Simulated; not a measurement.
**NaSbTe2: what symmetry allows forces and stress to be**

```yaml
crystal:
  lattice:
    - [2.36642, 1.28546, 7.78751]
    - [-2.21252, 1.27850, 7.74390]
    - [0.07093, -2.61909, 7.77496]
  atoms:
    - { symbol: Na, position: [0.00000, 0.00000, 0.00000] }
    - { symbol: Sb, position: [0.50000, 0.50000, 0.50000] }
    - { symbol: Te, position: [0.23875, 0.24912, 0.23980] }
    - { symbol: Te, position: [0.76125, 0.75088, 0.76020] }
```

Computed with DFT PBEsol, scalar-relativistic, plane waves, PAW.

Settings: cutoff 420 eV, Γ-centred mesh 9×9×9 on the computed 4-atom cell, Gaussian smearing of 0.05 eV; no spin polarisation.

This distorted cell has space group P-1, with 2 operations.

Task: Without a calculation: in which directions can each atom feel a force?

Result: A force must be left unchanged by every operation that keeps its atom in place, so it lies in the space that those operations leave fixed. Atoms that the group maps onto each other feel forces of one size.
| atom | site symmetry | operations at the site | equivalent to atom | allowed force (Cartesian) |
| --- | --- | --- | --- | --- |
| Na1 | -1 | 2 | 1 | none |
| Sb2 | -1 | 2 | 2 | none |
| Te3 | 1 | 1 | 3 | any direction |
| Te4 | 1 | 1 | 3 | any direction |

That leaves 3 independent force components of 12. A relaxation in this cell that keeps the symmetry moves the atoms in these directions alone.

Task: And the stress tensor?

Result: It must be invariant under the point group, which leaves 6 independent components.

Task: Do the computed values obey this?

Result: Yes. Forces (eV/Å):
```
Na1  0.000  0.000  0.000
Sb2  0.000  0.000  0.000
Te3 -0.015 -0.054 -0.336
Te4  0.015  0.054  0.336
```

Stress (GPa, compression positive, xx yy zz yz xz xy): -4.05 -3.35 -3.16 -0.17 -0.27 -0.14. The program imposes the same operations on density, forces and stress, so this confirms the analysis and is no independent test of the calculation.

Timing: the PBEsol single point behind this (4 atoms in its input) took 2.8 min of wall time on one thread (processor not recorded). Command: `dft run input.yaml --threads 1 --pin off --max-ram 1331MiB --backend cpu --events-out ev --progress --plain --runs-dir out`. The program was a development build.
